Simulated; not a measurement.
## LiBi: levels along high-symmetry lines

```
Li Bi
1.0
     3.32059    0.00000    0.00000
     0.00000    3.32059    0.00000
     0.00000    0.00000    4.31979
Li Bi
1 1
Direct
  0.50000 0.50000 0.50000
  0.00000 0.00000 0.00000
```

Atoms are numbered in the order listed.

The cell is the one relaxed in the Materials Project (mp-22902), not relaxed further here; entries there can be hypothetical.

No spin–orbit coupling, which matters for the heavy atoms here.

All numbers below come from DFT, r2SCAN, all-electron LAPW, scalar-relativistic.

Numerical set-up: a Γ-centred 10×10×8 k mesh, Fermi–Dirac smearing of 0.03 eV, basis error target 0.5 meV/atom, no spin polarisation.

Points in fractions of the reciprocal vectors of this cell: Γ (0, 0, 0), X (0, 0.5, 0), M (0.5, 0.5, 0), Z (0, 0, 0.5), R (0, 0.5, 0.5), A (0.5, 0.5, 0.5). The path joins them by straight lines in the order Γ–X–M–Γ–Z–R–A–Z–X; legs that retrace an earlier one aren't tabulated. Energies are in eV from the Fermi level.

**Question.** Is there a gap?

**Answer.** none: bands cross the Fermi level, a metal.

**Question.** List the levels between -5 and 2.5 eV at the symmetry points.

**Answer.** 
Γ: -1.92, 2.09
X: -4.92, 0.48
M: -3.24 (×2)
Z: -4.77
R: -4.56, -3.02, 1.86
A: -2.51 (×2), -0.34

Run time: the run behind this (2 atoms in its input) took 36 s of wall time on one thread (processor not recorded). The program was a development build.
